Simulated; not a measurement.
# Two runs on NiHg

Structure from Materials Project entry mp-1057320 (possibly hypothetical), not relaxed further.

First run: DFT, PBE, all-electron LAPW, scalar-relativistic.

Command: `dft run input.yaml --threads 1 --pin off --max-ram 2048MiB --backend cpu --events-out ev --progress --plain --runs-dir out` The run took 65 s on 1 thread of Arm Neoverse V1, on a shared host.

```yaml
crystal:
  lattice:
    - [3.101697, 0.0, 0.0]
    - [0.0, 3.101697, 0.0]
    - [0.0, 0.0, 3.258154]
  atoms:
    - { symbol: Ni, position: [0.5, 0.5, 0.5] }
    - { symbol: Hg, position: [0.0, 0.0, 0.0] }
kpoints:
  mp_grid: { grid: [11, 11, 10] }
  band_path:
    path:
      - [0.0, 0.0, 0.0]
      - [0.0, 0.5, 0.0]
      - [0.5, 0.5, 0.0]
      - [0.0, 0.0, 0.0]
      - [0.0, 0.0, 0.5]
      - [0.0, 0.5, 0.5]
      - [0.5, 0.5, 0.5]
      - [0.0, 0.0, 0.5]
      - [0.0, 0.5, 0.0]
    npoints: 5
scf:
  occupations: { method: fermi_dirac, width: 0.05 }
hamiltonian:
  xc: pbe
  pseudopotentials: { kind: all_electron, lapw: { basis_error: 0.00025 } }
output:
  forces: true
  stress: true
  eigenvalues: true
```

Result: converged; pressure -0.44 GPa; no gap on the k mesh; 11 SCF iterations.

Spin polarisation is left out, and whether a magnetic state lies lower isn't shown here.

Spin–orbit coupling is left out, though it moves levels of the heavy atoms by tenths of an eV or more.

The input is then changed:

```diff
@@ -8,5 +8,5 @@
     - { symbol: Hg, position: [0.0, 0.0, 0.0] }
 kpoints:
-  mp_grid: { grid: [11, 11, 10] }
+  mp_grid: { grid: [9, 9, 8] }
   band_path:
     path:
@@ -24,5 +24,5 @@
   occupations: { method: fermi_dirac, width: 0.05 }
 hamiltonian:
-  xc: pbe
+  xc: revpbe
   pseudopotentials: { kind: all_electron, lapw: { basis_error: 0.00025 } }
 output:
```

**Question.** What does the second run give?

**Answer.** It converged; pressure 2.40 GPa; no gap on the k mesh; 13 SCF iterations.
